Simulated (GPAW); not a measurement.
Runs of GPAW 26.7.0 on Ge. The structure is orthorhombic, space group Imma (No. 74). Conventional cell: a = 4.992 Å, b = 5.302 Å, c = 2.874 Å, α = 90.00°, β = 90.00°, γ = 90.00°. Around Ge (site symmetry mm2) lie 6 Ge at 2.68 to 2.87 Å. This isn't the form of Ge at room conditions, which is diamond.

```csv
task,level,potentials or basis,cell,k mesh,cutoff (eV),maxiter,optimizer,fmax,max steps,convergence,mesh quality,gap on the mesh (eV),pressure (GPa),relaxed volume (Å³/atom),largest force (eV/Å)
relaxation of cell and atoms,revPBE+D3(op),"the program's PAW data sets (release 1.2.1) made for this functional, pw",relaxed,8 × 8 × 8,600,150,BFGS,0.02 eV/Å,60,density=1e-05 forces=0.0001,not flagged,none,-0.1,(c),0.01
relaxation of cell and atoms,revPBE+D4,"the program's PAW data sets (release 1.2.1) made for this functional, pw",relaxed,8 × 8 × 8,600,150,BFGS,0.02 eV/Å,60,density=1e-05 forces=0.0001,not flagged,none,-0.1,18.25,0.01
relaxation of cell and atoms,revPBE+D3,"the program's PAW data sets (release 1.2.1) made for this functional, pw",relaxed,8 × 8 × 8,600,150,BFGS,0.02 eV/Å,60,density=1e-05 forces=0.0001,not flagged,none,0.0,(b),-
relaxation of cell and atoms,revPBE+D3(BJ)+ATM,"the program's PAW data sets (release 1.2.1) made for this functional, pw",relaxed,8 × 8 × 8,600,150,BFGS,0.02 eV/Å,60,density=1e-05 forces=0.0001,not flagged,none,-0.1,18.19,0.01
single point,PBE,"GPAW PAW data sets (gpaw-data 1.2.1), pw",as given,9 × 9 × 9,450,120,-,-,-,default,not flagged,none,1.0,-,0.04
relaxation of cell and atoms,revPBE+D3(BJ),"the program's PAW data sets (release 1.2.1) made for this functional, pw",relaxed,8 × 8 × 8,600,150,BFGS,0.02 eV/Å,60,density=1e-05 forces=0.0001,not flagged,none,-0.1,18.11,0.01
hybrid scf,r2SCANh+D3(BJ),"GPAW PAW data sets (gpaw-data 1.2.1), pw",as given,3 × 3 × 3,450,40,-,-,-,-,coarse,none,-,-,-
relaxation of cell and atoms,revPBE,"the program's PAW data sets (release 1.2.1) made for this functional, pw",relaxed,8 × 8 × 8,600,150,BFGS,0.02 eV/Å,60,density=1e-05 forces=0.0001,not flagged,none,-0.1,(a),0.02
```

Alike in all rows: no spin polarisation; smearing fermi-dirac 0.05 eV.

Question: Fill in the values left out.

Answer: (a) 19.61; (b) 19.01; (c) 18.36.

Caveats: some runs use coarse meshes; the real-space grid changes only in steps as the cell moves (some runs); pairwise dispersion overbinds metals, which lowers pressure and volume (some runs); the cutoff is short for stress and forces, so pressures can be off by a GPa or more (some runs); exact exchange converges slowly with the k mesh, and this mesh is small (some runs); the scaled meta-GGA exchange is a class typed in the script (some runs); the PAW data sets were made with another functional, which shifts forces and pressure a little (some runs).

A k mesh can miss the band edges, and the runs leave out spin-orbit coupling on Ge.

A gap of «none» marks a metal or a gap under the smearing width.

Cost: 8 timed runs behind this (inputs of 2 atoms) took 19 s to 8.5 min of wall time each (median 3.7 min), on one thread of Arm Neoverse V1 or Arm Neoverse V2. Of these: PBE single point, 19 s; revPBE+D3 cell relaxation, 2.5 min; revPBE cell relaxation, 3.7 min; revPBE+D3(BJ) cell relaxation, 3.7 min; revPBE+D4 cell relaxation, 3.7 min. Each time covers all that its run computed. The hosts were shared with other jobs, which can slow a run.
